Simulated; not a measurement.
## MnGa₄: how the plane-wave cutoff moves the results

Level of theory: DFT PBEsol, scalar-relativistic, plane waves, PAW.

```
Mn Ga
1.0
    -2.68248    2.75669    2.69512
     2.76366   -2.74381    2.76342
     2.66334    2.72467   -2.68224
Mn Ga
1 4
Direct
  0.97337 0.00827 0.99066
  0.04358 0.02848 0.52292
  0.02232 0.49980 0.01768
  0.51699 0.98148 0.01349
  0.50934 0.49376 0.47263
```

```
Γ-centred k-mesh                                : 8×8×8
occupation rule                                 : Gaussian smearing, 0.1 eV
list of starting moments (μB, in atom order)    : 0.65 0 0 0 0
check for lower electronic states after the SCF : on
valence charge of the PAW sets                  : Mn 15, Ga 13
```

The atoms stay fixed while the plane-wave cutoff is varied. ΔE is the energy extrapolated to zero smearing, less that of the reference run (420 eV). The cell was strained and its atoms displaced at random, so that forces don't vanish. Pressure is positive in compression and holds a correction for the finite cutoff (Pulay stress).

Times are rough; the reference took 6 min on 1 thread of Intel(R) Xeon(R) Platinum 8488C (Sapphire Rapids), on a shared host, peak memory 1.3 GiB.

(1) Tried: 200, 250, 300, 350, 420 eV. From which plane-wave cutoff on does the energy per atom stay within 100, 10 and 1 meV of the reference?

Moments started parallel; other magnetic orders weren't tried and can lie lower.

Results:

(1) 350 for 100 meV, 350 for 10 meV, none but the reference for 1 meV. The reference itself isn't shown to be converged. At 350 eV, where the energy is within 10 meV, force components already agree to within 0.005 eV/Å, where the largest force is 4.316 eV/Å.

| cutoff (eV) | ΔE (meV/atom) | P (GPa) | largest change of a force component (eV/Å) | cell moment (μB) | plane waves at Γ | wall time (s) |
| --- | --- | --- | --- | --- | --- | --- |
| 200 | 8421 | 4.27 | 1.037 | 0.69 | 537 | 100 |
| 250 | 1334 | 7.78 | 0.112 | 0.67 | 711 | 110 |
| 300 | 137 | 6.44 | 0.070 | 0.65 | 957 | 160 |
| 350 | 8.11 | 6.11 | 0.005 | 0.65 | 1217 | 170 |
| 420 | 0.00 | 6.01 | 0.000 | 0.65 | 1563 | 360 |